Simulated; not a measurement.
## WP2: a workflow

**The experiment.** The Crystallography Open Database holds a cell as deposited of orthorhombic WP2 (space group Cmc2_1), temperature not stated (1983): axes, shortest first, 3.165, 4.973, 11.160 Å, 14.64 Å³/atom.

Level of theory: DFT, PBE, scalar-relativistic, no spin polarisation; plane waves to 420 eV with PAW datasets, Γ-centred 10×10×6 mesh, 0.05 eV Gaussian smearing. The datasets are the program's generated set soft_2.

The chain of runs began from a cell as deposited in COD, expanded in volume.

The first cell, 1 % over the database's volume:

```
P W
1.0
     1.58771   -5.59849    0.00000
     1.58771    5.59849    0.00000
     0.00000    0.00000    4.98972
P W
4 2
Direct
  0.57010 0.42990 0.38330
  0.42990 0.57010 0.88330
  0.70200 0.29800 0.69970
  0.29800 0.70200 0.19970
  0.90686 0.09314 0.50000
  0.09314 0.90686 0.00000
```

The steps in volume:

```
run  level   k-mesh                    kind  V (Å³/atom)  P (GPa)  E − E(final) (meV/atom)  gap on the mesh (eV)
  1    PBE  10×10×6  cell and atoms relaxed        14.90      0.0                      0.0                 metal
```

Cell and atoms are those of this level's equilibrium.

The final structure (symmetry read at 0.01 Å). The structure is orthorhombic, space group Cmc2_1 (No. 36). Conventional cell: a = 3.187 Å, b = 11.220 Å, c = 5.001 Å, α = 90.00°, β = 90.00°, γ = 90.00°. P (site symmetry m) is surrounded by 1 P at 2.17 Å and 2 W at 2.50 Å. Around P (site symmetry m) lie 1 P at 2.17 Å. W (site symmetry m) is surrounded by 7 P at 2.50 Å. (Neighbours are counted to 15 % beyond the shortest distance.)

At the final geometry the gap, band path included, is zero (metallic). The equation of state gives B0 = 186 GPa and B0′ = 4.3. Against the elements' standard states, run alike and uncorrected, the formation energy is -0.41 eV/atom. The runs in the table took roughly 3 core-minutes.

**Comparison.** The computed cell (3.187, 5.001, 11.220 Å, 14.90 Å³/atom) differs from the database's by +1.8 % in volume, about +0.6 % in length. PBE usually overestimates volumes by a few per cent. Spin–orbit coupling, left out, also moves the volume of such heavy elements' compounds.

Scalar-relativistic only: spin–orbit splittings of the heavy atoms' levels are missing.

Hardware used for the timed runs behind this: 4 threads of Arm Neoverse V1. The hosts were shared with other jobs. The program was a development build.
